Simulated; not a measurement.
## ZrO: equation of state with PBE

ZrO:

```xyz
2
Lattice="0.0000 2.3100 2.3100 2.3100 0.0000 2.3100 2.3100 2.3100 0.0000" Properties=species:S:1:pos:R:3 pbc="T T T"
Zr    0.0000    0.0000    0.0000
O     2.3100    2.3100    2.3100
```

```json
{"Program": "unnamed code", "Task": "equation of state", "Functional": "PBE", "Potentials or basis": "built-in PAW", "Cutoff": "420 eV", "Density cutoff": "1680 eV", "k mesh": "10 × 10 × 10", "Occupations": "fermi-dirac, width 0.05 eV", "Spin": "no spin polarisation"}
```

| Item | Value |
| --- | --- |
| Equilibrium volume | 12.14 Å³/atom |
| Bulk modulus | 198 GPa |
| Pressure derivative of the bulk modulus | 3.9 (rough: it moves with the points fitted) |

Energy against volume, from the lowest point:
| volume (Å³/atom) | energy (meV/atom) |
| --- | --- |
| 11.587 | 16.47 |
| 11.833 | 4.88 |
| 12.080 | 0.00 |
| 12.326 | 1.53 |
| 12.573 | 8.99 |
| 12.819 | 21.65 |
| 13.066 | 38.77 |

All runs of the series together: 6 s on 1 thread of Intel(R) Xeon(R) 6975P-C (Granite Rapids), with other jobs on the host.
